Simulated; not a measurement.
# ¹⁷O NMR of the central transition in SeOF₂

Cell: a Materials Project structure (computed, not necessarily an observed phase), atoms as given.

```cif
data_SeOF2
_symmetry_space_group_name_H-M 'Pca2_1'
_symmetry_Int_Tables_number 29
_cell_length_a 5.5072
_cell_length_b 7.5528
_cell_length_c 6.0824
_cell_angle_alpha 90.000
_cell_angle_beta 90.000
_cell_angle_gamma 90.000
loop_
_atom_site_label
_atom_site_type_symbol
_atom_site_symmetry_multiplicity
_atom_site_Wyckoff_symbol
_atom_site_fract_x
_atom_site_fract_y
_atom_site_fract_z
Se Se 4 a 0.4609 0.8153 0.7548
O O 4 a 0.2598 0.9085 0.3886
F9 F 4 a 0.1240 0.2748 0.9777
F13 F 4 a 0.8361 0.3912 0.6969
```

One atom of each set is listed.

All values are calculated (DFT, r2SCAN, plane waves and PAW, scalar-relativistic, 500 eV cutoff, Γ-centred 5×3×4 k-points, Fermi–Dirac smearing 0.02 eV), not measured.

¹⁷O has I = 5/2 and Q = -25.58 mb (Pyykkö 2018); at 35.2 T its Larmor frequency is ν₀ = 203.3 MHz. Only the quadrupole interaction is simulated: positions count from each site's isotropic chemical shift, and J coupling is left out, as are shift anisotropy and dipolar coupling, which fast spinning averages.

**Question.** What does the ¹⁷O spectrum (fast magic-angle spinning) show for each site?

**Answer.** 

```
site     first shell  C_Q (MHz)     η  P_Q (MHz)  δ_QIS (ppm)  breadth (kHz)
   O  1 Se at 1.62 Å      -7.95  0.11       7.97        -9.23           4.15
```

δ_QIS = −(ν_Q²/30ν₀²)[I(I+1) − 3/4](1 + η²/3) × 10⁶ ppm with ν_Q = 3|C_Q|/[2I(2I−1)]; it falls as 1/B₀² in ppm, and the breadth as 1/B₀ in kHz.

At O V_zz points along its bond to Se (within 1°).

The largest force is 0.4 eV/Å, so the atoms aren't at the calculated equilibrium and relaxing them would move these values.

The run behind this (16 atoms in its input) needed 65 s of wall time on one thread of Intel Xeon Platinum 8488C (Sapphire Rapids). Launch command: `dft run input.yaml --threads 1 --pin off --max-ram 2560MiB --backend cpu --events-out ev --progress --plain --runs-dir out`. The host was shared, and the program was a development build.
